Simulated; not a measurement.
**Size and volume across substitutions in K**

Method: DFT PBE, scalar-relativistic, plane waves, PAW. Settings: 420 eV cutoff, 12×12×12 k-mesh, Gaussian smearing of 0.10 eV, no spin polarisation.

Reference structure (relaxed):

```xyz
3
Lattice="2.3597 1.3624 11.4812 -2.3597 1.3624 11.4812 0.0000 -2.7248 11.4812" Properties=species:S:1:pos:R:3 pbc="T T T"
K     0.0000    0.0000    0.0000
K     0.0000    0.0000   26.7899
K     0.0000    0.0000    7.6537
```

The K site (3 of 3 atoms in the primitive cell) was filled with other elements, and cell and atoms were relaxed; all kept the space group, which the relaxation cannot lower (axis ratios that it leaves free still change). L is the cube root of the primitive cell's volume, r the tabulated covalent radius (Cordero; sp³ for C, low spin for Mn, Fe and Co). The settings named are the parent's; mesh and smearing follow each cell.

Spin-orbit coupling is left out, which matters for the bands and energies of heavy elements.

```csv
element,r (Å),V (Å³/atom),L (Å),gap (eV),ΔH_f (eV/atom)
Li,1.28,20.25,3.931,metal,0.000
K,2.03,73.82,6.050,metal,-0.001
Rb,2.20,91.21,6.492,metal,-0.001
Cs,2.44,116.71,7.048,metal,-0.002
```

Energies of formation count from the elements' standard states in the same functional (gases as molecules, bromine and mercury as crystals, carbon as graphite, phosphorus as black phosphorus), at zero temperature and without zero-point motion.

Problem. Estimate the volume per atom with Na (r = 1.66 Å) from a straight line of L against r. How good is the estimate?

Solution. Least squares gives L = 0.479 + 2.718 r (Å), with an rms miss of 0.047 Å, so L = 4.990 Å and V = L³/3 = 41.42 Å³/atom. The calculation gives 37.14 Å³/atom: the estimate is off by +11.5 % (0.178 Å in L), more than the line's rms miss. One radius scale is a crude guide here: covalent radii are averages over molecular and coordination compounds and ignore charge transfer, moments and the kind of bonding, which can differ among these elements. Na shares its group with Li, K, Rb, Cs, so it has as many valence electrons, though the shells beneath differ.

Problem. And its gap and formation energy?

Solution. Na is a metal, with ΔH_f = 0.000 eV/atom, the highest of this series. That is zero within the method's error.

Run times: 10 of the runs behind this needed 2.2 s to 2.8 min of wall time each (median 12 s), on one thread (processor not recorded). The program was a development build.
